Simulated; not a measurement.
## SrRh₂ single point

input.yaml

```yaml
crystal:
  lattice:
    - [0.0, 3.810813, 3.810813]
    - [3.810813, 0.0, 3.810813]
    - [3.810813, 3.810813, 0.0]
  atoms:
    - { symbol: Rh, position: [0.625, 0.625, 0.625] }
    - { symbol: Rh, position: [0.125, 0.625, 0.625] }
    - { symbol: Rh, position: [0.625, 0.625, 0.125] }
    - { symbol: Rh, position: [0.625, 0.125, 0.625] }
    - { symbol: Sr, position: [0.0, 0.0, 0.0] }
    - { symbol: Sr, position: [0.25, 0.25, 0.25] }
  symmetry: { tolerance: 0.0003 }
kpoints:
  mp_grid: { grid: [2, 2, 2], shift: [0, 0, 0] }
magnetization:
  spin_polarized: false
scf:
  occupations: { method: fermi_dirac }
hamiltonian:
  pseudopotentials: { kind: paw }
  xc: hse06
basis:
  ecutwfc: 420
  fft_grid_basis: typed
output:
  forces: true
  stress: true
  eigenvalues: true
  bader: true
  populations: true
  elf: true
  write_potential: true
  volumetric_format: npy
  dos:
    e_range: [-12, 8]
    de: 0.05
    projected: { site_lists: { Rh: [Rh], Sr: [Sr] } }
    method: { smearing: { sigma: 0.1, scheme: gaussian } }
  write_density: true
```

Run as

```sh
dft run input.yaml --threads 2 --pin off --max-ram 5120MiB --backend cpu --events-out ev --progress --plain --runs-dir out
```

Parts of the output:

```
Warning: output.stress: scf.convergence.dr2_threshold = 1e-7 eV (the SCF's general default) is looser than the 6e-10 eV advised for a printed stress (1e-10 eV for each atom of the cell: 6).
Warning: output.stress: scf.exx.energy_threshold = 1e-6 eV is looser than the 6e-8 eV advised for a stress under a hybrid functional (1e-8 eV for each atom of the cell: 6). Every SCF of the exchange loop can meet its threshold on dr2 while the loop round them stops early: no threshold on dr2 bounds what that leaves in the stress. Set scf.exx.energy_threshold to 6e-8 eV or tighter.
exact exchange: scf.exx.singularity resolves to wigner_seitz, which cuts the screened interaction at the faces of the exchange supercell's Wigner-Seitz cell, so that each pair interacts once, at the shortest of its separations (the periodic images that this leaves out come, for a point-like exchange hole, to about 0.006 eV on a filled level).
Pseudopotentials: kind: paw
Pseudopotential: Rh, paw, valence charge 17, recommended cutoff 420 eV (normal), Rh.paw
Pseudopotential: Sr, paw, valence charge 10, recommended cutoff 420 eV (normal), Sr.paw
Functional definition: HSE06
  exchange = pbe_x - a*pbe_x_sr(omega) + a*exact_x_sr(omega)
  correlation = pbe_c
Crystal: 6 atoms, lattice volume = 110.684 Å³
Basis set: ecut = 420 eV, 2109 PW (Γ), exchange–correlation on 80×80×80 points (8 copies of the dense FFT grid, shifted against one another)
Bands: 53, of which v1, the nominal top of the filled ones, is band 44 counted from 1 (43 counted from 0)
Symmetry: 48 space group operations
Space group: Fd-3m (ITA 227), of the structure as read, at distance tolerance 1.4e-3 Å
k-points: 3 of 8
Initial density: superposition of atomic densities (neutral atoms: chi_scale 0, normalization atom), corrected by the library's trained network
SCF iter   1: F=—  Δρ=1.38e-2  dr2=2.52e-1
SCF iter   2: F=—  Δρ=5.65e-3  dr2=7.15e-2
SCF iter   3: F=—  Δρ=1.69e-3  dr2=4.04e-3
SCF iter   4: F=—  Δρ=4.56e-4  dr2=7.71e-4
SCF iter   5: F=—  Δρ=1.95e-4  dr2=2.43e-5
SCF iter   6: F=—  Δρ=5.82e-5  dr2=2.43e-6
SCF iter   7: F=—  Δρ=1.28e-5  dr2=1.80e-7
SCF iter   8: F=—  Δρ=4.03e-6  dr2=1.25e-8
SCF iter   9: F=-32702.2318 eV  Δρ=1.09e-6  dr2=7.84e-10
SCF iter   1: F=—  Δρ=1.49e-2  dr2=2.25e-1
…
SCF iter   1: F=—  Δρ=1.06e-4  dr2=3.48e-6
SCF iter   2: F=—  Δρ=6.43e-5  dr2=1.55e-6
SCF iter   3: F=—  Δρ=1.67e-5  dr2=2.26e-7
SCF iter   4: F=—  Δρ=6.76e-6  dr2=3.63e-8
SCF iter   5: F=-32714.8663 eV  Δρ=2.63e-6  dr2=5.14e-9
hybrid outer 2: dexx = +7.879e-6 eV, tail = 4.09e-7 eV, Δε = 3.45e-3 eV (about 1.14e-4 eV left of the loop's levels)
SCF iter   1: F=—  Δρ=1.61e-5  dr2=6.63e-8
SCF iter   2: F=—  Δρ=1.31e-5  dr2=3.25e-8
SCF iter   3: F=-32714.8663 eV  Δρ=1.42e-6  dr2=2.22e-9
hybrid outer 3: dexx = +1.309e-7 eV, tail = 5.27e-9 eV, Δε = 4.38e-4 eV (about 5.83e-5 eV left of the loop's levels), ΔF = 2.20e-17 eV/Å (tail 8.77e-18)
Free energy (F): -32714.8663 eV
Frozen-core exchange: fock
Harris-Foulkes:  -32714.8663 eV  (|F-HF|=8.88e-10)
Internal energy: -32714.6195 eV  (E = F + TS)
E sigma→0 (E₀):  -32714.7429 eV
Entropy (-TS):   -0.2468 eV (-41.137 meV/atom)
Fermi energy:    15.4254 eV
--- Per-component energies (eV) ---
  E_band       = -915.7890
  E_kinetic    = 2798.8065
  E_local      = -9811.4288  (includes V_loc(G=0)·N_el)
  E_nonlocal   = 1828.6130
  E_hartree    = 3538.1161
  E_xc         = -986.8720
  E_vxc        = -1142.7099  (∫ρ·V_xc dr)
  E_exx        = -296.2016  (= α·E_x^exact, valence–valence)
  E_paw        = -19707.3323  (= ΣΔE_a)
  E_vpaw       = -1072.9054  (= ΣTr[D̂ρ^β])
  E_aug_tail   = 0.0035  (compensation charges beyond the density's cutoff)
  E_ewald      = -10075.5046
  E_core_change = -2.8193  (= ΣΔE_core)
  E_smearing   = -0.2468  (= −TS)
--- Forces (eV/Å), atoms counted from 1 ---
  atom   1  Rh     0.0000     0.0000     0.0000
  atom   2  Rh     0.0000     0.0000     0.0000
  atom   3  Rh     0.0000     0.0000     0.0000
  atom   4  Rh     0.0000     0.0000     0.0000
  atom   5  Sr     0.0000     0.0000     0.0000
  atom   6  Sr     0.0000     0.0000     0.0000
--- Stress (GPa, compression-positive) ---
        2.4142       0.0000       0.0000
        0.0000       2.4142       0.0000
        0.0000       0.0000       2.4142
  P = ⅓ Tr σ = 2.4142 GPa (24.142 kbar)
--- Bader charges: 6 sites ---
  site symbol  charge [e]  shift [e]
     0     Rh     -0.6461     0.0000
     1     Rh     -0.6461     0.0000
     2     Rh     -0.6461     0.0000
     3     Rh     -0.6461     0.0000
     4     Sr      1.2922     0.0000
     5     Sr      1.2922     0.0000
```

Origin: a database entry at a rescaled volume. Caveats: the exchange threshold is loose for a stress; the SCF threshold is loose for a stress; many states at the Fermi level without spin polarisation, so a magnetic state may lie lower; hybrid functional on a coarse k mesh.

Cost: 13 s on 2 threads of AMD EPYC 9R45 96-Core Processor (Zen 5), on a shared host, peak memory 0.67 GiB (start from the program's own first density).
